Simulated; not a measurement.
**Gradients around a point defect in PbS with Se replacing S**

Defect: Se replacing S, neutral cell, 24 atoms; a supercell of PbS (space group Cmcm) built from a Materials Project structure (computed, not necessarily an observed phase), with the ions relaxed around the defect (PBE).

```
CELL_PARAMETERS angstrom
6.23986 -5.99130 0.00000
0.00000 11.98259 0.00000
0.00000 0.00000 8.55864
ATOMIC_POSITIONS crystal
Pb 0.33333 0.79733 0.37500
Pb 0.33333 0.79721 0.87500
Pb 0.66701 0.46356 0.37500
Pb 0.66419 0.46069 0.87500
Pb 0.99966 0.12988 0.37500
Pb 0.00248 0.12983 0.87500
Pb 0.33333 0.53564 0.12700
Pb 0.33333 0.53564 0.62300
Pb 0.67388 0.20644 0.11999
Pb 0.67388 0.20644 0.63001
Pb 0.99279 0.86589 0.11999
Pb 0.99279 0.86589 0.63001
Se 0.33333 0.03403 0.37500
S 0.33333 0.02327 0.87500
S 0.66654 0.68980 0.37500
S 0.66028 0.68465 0.87500
S 0.00013 0.35660 0.37500
S 0.00639 0.35771 0.87500
S 0.33333 0.30984 0.12580
S 0.33333 0.30984 0.62420
S 0.66758 0.97708 0.12416
S 0.66758 0.97708 0.62584
S 0.99909 0.64283 0.12416
S 0.99909 0.64283 0.62584
```

Atom numbers follow the list; atoms alike are taken as one site, whose name carries the number of the first.

The defect sits at fractional position (0.3333, 0.0340, 0.3750).

All values are calculated (DFT, PBE, plane waves and PAW, scalar-relativistic, 420 eV cutoff, Γ-centred 3×3×2 k-points, Fermi–Dirac smearing 0.01 eV), not measured.

C_Q = eQV_zz/h, which is 24.18 MHz for Q = 1 b and V_zz = 10²¹ V/m²; η = (V_xx − V_yy)/V_zz.

Moments used: Q(33S) = -69.40 mb. A dash for C_Q marks nuclei without such a moment.

The last gradient column comes from a run on the pure host: its own cell of 4 atoms at the same lattice, PBE, 8×8×8 k-points, ions relaxed with PBE. Small differences can come from the two k-meshes.

(1) List the sites by distance from the defect with their parameters.

Answers

(1) The run is not spin-polarised.

| site | atoms alike | distance (Å) | V_zz (10²¹ V/m²) | η | C_Q (MHz) | V_zz (η) in the pure host |
| --- | --- | --- | --- | --- | --- | --- |
| Se | 1 | 0.00 | 1.57 | 0.16 | – | S -0.40 (0.86) |
| Pb1 | 1 | 2.84 | -18.63 | 0.11 | – | -19.93 (0.14) |
| Pb9 | 4 | 3.05 | -16.96 | 0.42 | – | -19.93 (0.14) |
| Pb3 | 2 | 3.77 | -18.67 | 0.10 | – | -19.93 (0.14) |
| S19 | 2 | 3.93 | 0.41 | 0.73 | -0.691 | -0.40 (0.86) |
| S21 | 4 | 4.02 | -0.42 | 0.79 | 0.699 | -0.40 (0.86) |
| S15 | 2 | 4.16 | -0.53 | 0.71 | 0.886 | -0.40 (0.86) |
| S14 | 1 | 4.28 | -0.58 | 0.16 | 0.977 | -0.40 (0.86) |
| Pb2 | 1 | 5.13 | -19.33 | 0.08 | – | -19.93 (0.14) |
| Pb4 | 2 | 5.69 | -19.44 | 0.11 | – | -19.93 (0.14) |
| S16 | 2 | 6.00 | -0.51 | 0.14 | 0.848 | -0.40 (0.86) |
| Pb7 | 2 | 6.34 | -19.92 | 0.11 | – | -19.93 (0.14) |

Against the pure host, among the host's own atoms, the gradient tensor moves most on Pb9 at 3.05 Å, by 5.03 along its most changed direction (V_zz from -19.93 to -16.96); on Pb7, the farthest listed (6.34 Å), it moves by 0.57. On S19 and S14 the largest value lies along another axis than in the host, so the two V_zz can't be compared directly.

The impurity has 5 Pb at 2.84–3.05 Å.

The defect repeats with the cell of 24 atoms, so it feels its images. S14, Pb2, Pb4, S16 and Pb7 lie about as near to a second image as to the first, so V_zz and η there (zeros too) aren't those beside a lone defect. The relaxation keeps the site symmetry mm2 of the start, so the impurity can move only along its axis; a start off the site could end lower. Spin–orbit coupling is left out, which by the program's warning shifts gradients at and beside heavy atoms such as Pb by some per cent, and by up to a factor of two.

Timing: of two timed runs behind this (inputs of 4 to 24 atoms), the shorter took 36 s of wall time and the longer 4.4 min, on one thread of Arm Neoverse V2 or Intel Xeon Platinum 8488C (Sapphire Rapids). Launch command: `dft run input.yaml --threads 1 --pin off --max-ram 3072MiB --backend cpu --events-out ev --progress --plain --runs-dir out`. The machines were shared, and the program was a development build.
